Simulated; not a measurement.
Wanted: the native input for a run.

| Quantity | Value |
| --- | --- |
| Task | band structure |
| Functional | BLYP |
| Potentials or basis | built-in PAW |
| Cutoff | 420 eV (not typed: the program's choice for these potentials) |
| k mesh | 9 × 9 × 9 |
| Occupations | fermi-dirac, width 0.05 eV |
| Spin | collinear spin, ferromagnetic start |
| Starting moments | [0.0, 4.0] μB |
| Path | [["G", "X", "M", "G", "R", "X"], ["M", "R"]] |
| Points for each segment of the path | 14 |

The system is MnPd.

```xyz
2
Lattice="3.1101 0.0000 0.0000 0.0000 3.1101 0.0000 0.0000 0.0000 3.1101" Properties=species:S:1:pos:R:3 pbc="T T T"
Pd    1.5551    1.5551    1.5551
Mn    0.0000    0.0000    0.0000
```

The cell comes from a database or a generator and needn't be the stable form of this composition.

These files were run (other wordings do the same):

input.yaml

```yaml
crystal:
  lattice:
    - [3.11012508, 0.0, 0.0]
    - [0.0, 3.11012508, 0.0]
    - [0.0, 0.0, 3.11012508]
  atoms:
    - { symbol: Pd, position: [0.5, 0.5, 0.5] }
    - { symbol: Mn, position: [0.0, 0.0, 0.0], spin: 4.0 }
hamiltonian:
  xc: blyp
  pseudopotentials: { kind: paw }
magnetization:
  spin_polarized: true
kpoints:
  mp_grid: { grid: [9, 9, 9] }
  band_path:
    path:
      - [[0.0, 0.0, 0.0], [0.0, 0.5, 0.0], [0.5, 0.5, 0.0], [0.0, 0.0, 0.0], [0.5, 0.5, 0.5], [0.0, 0.5, 0.0]]
      - [[0.5, 0.5, 0.0], [0.5, 0.5, 0.5]]
    npoints: 14
scf:
  occupations: { method: fermi_dirac, width: 0.05 }
  n_extra_bands: 6
output:
  forces: true
  stress: true
  eigenvalues: true
  fatbands: false
```

Potentials or basis: built-in PAW.

The run is started by

```bash
$ dft run input.yaml --threads 2 --pin off --max-ram 5632MiB --backend cpu --events-out ev --progress --plain --runs-dir out
```

Results of the run:

```
Pressure               : 8.0 GPa
Band gap on the k mesh : none (metal or under the smearing width)
Net moment             : 4.30 μB per cell
Absolute moment        : 4.38 μB per cell
Site moments           : Pd +0.34; Mn +3.85 μB
```

Caveat: the PAW data sets come from PBE, with cores solved anew for the run's functional, which leaves a small shift of forces and pressure.

Wall time 4 s on 2 threads of Arm Neoverse V1 (shared host), peak memory 0.34 GiB.
